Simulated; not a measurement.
# Sensitivity of the gradients in Ca₂TiAlSi₂O₉F to the input

Cell: a computed structure from the Materials Project (it need not be an observed phase), atoms as given.

```
Ca Ti Al Si O F
1.0
     5.42506    0.00000    0.00000
    -1.47293    5.26797    0.00000
    -1.77707   -2.40434    6.49371
Ca Ti Al Si O F
2 1 1 2 9 1
Direct
  0.17100 0.84010 0.75570
  0.82875 0.16149 0.24437
  0.50617 0.49336 0.47818
  0.50106 0.49889 0.00419
  0.17849 0.81020 0.24471
  0.82005 0.19080 0.75685
  0.60641 0.19692 0.88454
  0.18792 0.60984 0.38528
  0.39038 0.80412 0.11470
  0.81385 0.39265 0.61860
  0.25304 0.12005 0.40772
  0.13002 0.25940 0.90800
  0.74372 0.87935 0.59865
  0.86960 0.74147 0.09027
  0.56954 0.42894 0.24652
  0.43001 0.57242 0.76172
```

Atoms are numbered from 1 in the order listed; like atoms form one site, named after its first atom.

Reference run. Computed with an electronic-structure code: DFT, PBE, plane waves and PAW, scalar-relativistic, 420 eV cutoff, Γ-centred 5×5×4 k-points, Fermi–Dirac smearing 0.02 eV.

Question: The input is changed as follows: `scf.mixing.algorithm`: not typed → msr1; `scf.mixing.beta`: not typed → 0.05. What happens to V_zz (10²¹ V/m²) and η?

Answer: 

| site | atom | V_zz reference | η reference | V_zz changed | η changed |
| --- | --- | --- | --- | --- | --- |
| Ca1 | 1 | 4.99 | 0.19 | 4.99 | 0.19 |
| Ca2 | 2 | 5.61 | 0.44 | 5.61 | 0.44 |
| Ti | 3 | 2.38 | 0.67 | 2.38 | 0.67 |
| Al | 4 | 0.64 | 0.84 | 0.64 | 0.84 |
| Si5 | 5 | -1.20 | 0.92 | -1.20 | 0.92 |
| Si6 | 6 | -1.35 | 0.62 | -1.35 | 0.62 |
| O9 | 9 | 5.99 | 0.23 | 5.99 | 0.23 |
| O11 | 11 | 5.53 | 0.21 | 5.53 | 0.21 |
| O13 | 13 | 5.60 | 0.20 | 5.60 | 0.20 |
| O14 | 14 | 6.54 | 0.25 | 6.54 | 0.25 |
| O15 | 15 | 2.02 | 0.49 | 2.02 | 0.49 |
| F | 16 | 7.54 | 0.67 | 7.54 | 0.67 |

All printed values agree. The table leaves out 4 of the 16 sites, with |V_zz| up to 6.48; their tensors move by 0.01 at most along any direction. Mixing, solver and start steer the path to self-consistency, not the state that is reached here. SCF iterations: 8 and 10.

Time and hardware: two timed runs behind this (inputs of 16 atoms) took 1.8 min of wall time each, on one thread of Arm Neoverse V1. Launch command: `dft run input.yaml --threads 1 --pin off --max-ram 2560MiB --backend cpu --events-out ev --progress --plain --runs-dir out`. The hosts were shared with other jobs. The program was a development build.
